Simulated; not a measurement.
# AgB2: strain energy, fitted

AgB2, P6/mmm, a = 3.022 Å, c = 4.058 Å. The structure is a COD entry; whether it is the stable form wasn't checked. The program: PBE, PAW, 420 eV, Γ-centred 18×18×10 mesh on 3 atoms, Gaussian smearing 0.10 eV; no spin polarisation. Series: biaxial strain in the a-b plane, c and atoms relaxed; x is the strain in per cent. y is the free energy over the unstrained cell, V0 = 10.700 Å³/atom.

```tsv
x (%)	y (meV/atom)
-3.0	27.29
-2.0	11.78
-1.0	2.84
0.0	0.00
1.0	2.73
2.0	10.59
3.0	?
```

Q: Fit y = c2 x² + c3 x³ to the other rows, turn c2 into a modulus, and predict the missing energy.

A: Least squares on the rows shown. y = 2.7994 x² − 0.077072 x³. In eV per unit strain² c2 is 27.99; M is the biaxial modulus (E = M V0 ε²): 27.99 × 160.2 / (10.700) = 419 GPa. At x = 3.0 the fit asked for gives 23.11 meV/atom. The run gave 23.15 meV/atom, so the fit is 0.04 meV/atom too low, within twice the rms miss on the fitted rows (0.02 meV/atom).

Wall times with 3 atoms in the input, where recorded: PBE single point, 7.2 s; PBE cell relaxation (6 runs), 6.4 to 9.3 s each. They ran on one thread (processor not recorded). Each time covers all that its run computed. The program was a development build.
